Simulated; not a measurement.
W₃N₄: computed properties

Theory: DFT PBEsol, scalar-relativistic, plane waves, PAW.

Cutoff 420 eV; k points 8×8×8 on the computed 7-atom cell (Γ-centred); Gaussian smearing, width 0.10 eV; no spin polarisation.

The structure is relaxed at this level of theory with its symmetry kept. Whether it is the stable form of this composition wasn't checked.

The structure is cubic, space group Pm-3m (No. 221). Conventional cell: a = 4.180 Å, b = 4.180 Å, c = 4.180 Å, α = 90.00°, β = 90.00°, γ = 90.00°. Around W (site symmetry 4/mmm) lie 6 N at 2.09 Å. N (site symmetry m-3m) is surrounded by 6 W at 2.09 Å. Around N (site symmetry 4/mmm) lie 4 W at 2.09 Å.

```json
{
  "Volume per atom": "70.4 bohr³",
  "Formation energy from the elements' standard states (uncorrected)": "-0.223 eV/atom",
  "Kohn–Sham band gap": "none (metal)",
  "Density of states at the Fermi level": "3.09 states/eV per cell",
  "Löwdin character within 0.5 eV of the Fermi level": "W 5d 78 %, N 2p 19 %",
  "Bulk modulus": "373 GPa",
  "Its pressure derivative": "4.4",
  "Bader charges (e)": "W (3 in the cell) 1.96, N (1 in the cell) -1.70, N (3 in the cell) -1.39"
}
```

Spin-orbit coupling is left out, which matters for the bands of heavy elements.

Cost: 11 of the runs behind this took 1.1 to 33 s of wall time each (median 1.3 s), on 1 to 4 threads of AMD EPYC 9R45 (Zen 5) or Arm Neoverse V1 (where recorded). Some hosts were shared with other jobs. The program was a development build.
